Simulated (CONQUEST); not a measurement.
# WSeS in CONQUEST: convergence with k mesh

Input of the first run (k mesh 1 × 1 × 1); the others differ in this setting and in those tied to it:

File Conquest_input:

```
IO.Title WSeS
IO.Coordinates coords.dat
IO.FractionalAtomicCoords T
IO.Iprint 2
IO.Iprint_init 1
General.NumberOfSpecies 3
General.PseudopotentialType hamann
AtomMove.TypeOfRun static
AtomMove.FullStress T
Grid.GridCutoff 120
DM.SolutionMethod diagon
Diag.MPMesh T
Diag.GammaCentred T
Diag.MPMeshX 1
Diag.MPMeshY 1
Diag.MPMeshZ 1
Diag.kT 0.00183747
minE.SCTolerance 1e-6
SC.MaxIters 100
IO.AtomChargeOutput T
SC.KerkerPreCondition T
SC.KerkerFactor 0.3
SC.LinearMixingFactor 0.3
%block ChemicalSpeciesLabel
1 183.850 W
2 78.960 Se
3 32.070 S
%endblock
```

The input coords.dat:

```
    6.1375104371     0.0000000000     0.0000000000
    0.0000000000    10.6304799075     0.0000000000
    0.0000000000     0.0000000000    43.0354561776
12
  0.4748045000   0.1663625000   0.5533290000 1 T T T
  0.9748045000   0.6663625000   0.5533290000 1 T T T
  0.0112105000   0.0247385000   0.8488580000 1 T T T
  0.5112105000   0.5247385000   0.8488580000 1 T T T
  0.0272205000   0.9860885000   0.6208690000 2 T T T
  0.5272205000   0.4860885000   0.6208690000 2 T T T
  0.4889865000   0.5374065000   0.4797190000 2 T T T
  0.9889865000   0.0374065000   0.4797190000 2 T T T
  0.4972675000   0.1494145000   0.7846350000 3 T T T
  0.9972675000   0.6494145000   0.7846350000 3 T T T
  0.0080835000   0.6644645000   0.9163270000 3 T T T
  0.5080835000   0.1644645000   0.9163270000 3 T T T
```

Potentials or basis: PseudoDojo NC PBE, SZP, grid cutoff 120 Ha.

Launch:

```sh
$ OMP_NUM_THREADS=1 Conquest
```

The cell isn't the ideal one: atoms moved at random.

Hardware: 1 thread of AMD EPYC (Zen 3), with other jobs on the host.

```tsv
k mesh	energy less the tightest run, at zero smearing (meV/atom)	gap on the mesh (eV)	SCF cycles	CPU time (s)	peak memory (GiB)
1 × 1 × 1	1191.67	0.577	30	250	1.4
2 × 1 × 1	146.91	0.748	42	310	1.4
3 × 2 × 1	19.43	0.475	51	400	1.4
4 × 2 × 1	16.94	0.796	40	360	1.4
5 × 3 × 1	0.67	0.563	45	420	1.4
6 × 4 × 1	0.45	0.483	38	440	1.4
7 × 4 × 1	0.12	0.684	33	390	1.4
8 × 5 × 2	0.00	0.479	41	790	1.4
```

Against the tightest run, the energy stays within 1 meV/atom from 5 × 3 × 1 on. Not settled before the last step: the gap on the mesh (to 0.01 eV). Meshes of other sizes hit other points, so gaps and Fermi surfaces needn't settle smoothly. The tightest run that finished is the yardstick and may itself not be fully converged.

Caveat, for the tightest run too: the atomic basis is small; the real-space grid is too coarse here: the forces don't sum to zero and aren't listed, and the energy moves when atoms move against the grid; spin-orbit coupling is left out, which moves the levels of the heavy elements; the basis of atomic orbitals isn't converged, which shifts pressures, moduli and gaps.
